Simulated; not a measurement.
Least gaps of 7 solids at two levels of theory, each on its r2SCAN cell, computed with a PAW code; one solid is withheld. Hybrids mostly run on coarser meshes. The set is drawn from solids with one anion, without Pb, Bi, Tl or Hg, whose band edges agree at both levels. No spin polarisation and no zero-point or thermal motion.

```tsv
solid	HSE06 (eV)	PBE0 (eV)	edges, HSE06
KNbO3 (cubic perovskite)	2.81	3.55	R → Γ
KTaO3 (Pm-3m)	3.57	4.32	R → Γ
MgV2O6 (C2/m)	4.21	4.98	A → V₂
YVO4 (I4_1/amd)	4.49	5.26	Γ–Z (0.14) → Γ
Sr3V2O8 (R-3m)	5.29	6.06	Γ → L
Na2WO4 (Fd-3m)	6.75	7.49	Γ
```

Q: Fit a straight line y = a x + b, with x the HSE06 gap and y the PBE0 gap.

A: n = 6, Σx = 27.120, Σy = 31.660, Σx² = 132.072, Σxy = 152.596. Then a = (nΣxy − ΣxΣy)/(nΣx² − (Σx)²) = 1.000 and b = (Σy − aΣx)/n = +0.755 eV. The standard error of a is 0.005, and the residuals are KNbO3 -0.02, KTaO3 0.00, MgV2O6 +0.02, YVO4 +0.01, Sr3V2O8 +0.01, Na2WO4 -0.01 eV.

Q: CaMoO4 (I4_1/a) has an HSE06 gap of 4.88 eV. Predict its PBE0 gap.

A: 1.000 × 4.88 + (0.755) = 5.63 eV; the run gives 5.66 eV. The miss, +0.03 eV, is larger than any residual of the fit (largest residual 0.02 eV).

Q: Is the correction a rigid shift, or does it grow with the gap?

A: The slope, 1.000 ± 0.005, can't be told from one, so these rows are served by a rigid shift of +0.76 eV. The row-by-row corrections run from +0.74 to +0.77 eV.

Spin-orbit coupling is left out, which matters wherever the heavy atoms make up the band edges.

Where an edge lies off the special points, it is a point of the mesh or the k point where a search put PBE's edge or least direct gap, reused for the other functionals, whose own edges may lie a little apart.

The meshes of the hybrids are coarse, so their gaps aren't converged to the digits shown.

Time and hardware: 34 of the runs behind this (inputs of 5 to 14 atoms) took 0.78 s to 4.6 min of wall time each (median 57 s), on 2 to 4 threads of various AMD EPYC, Arm Neoverse and Intel Xeon processors, plus one NVIDIA H100 GPU for 10 of the runs. The hosts were shared with other jobs. The program was a development build.
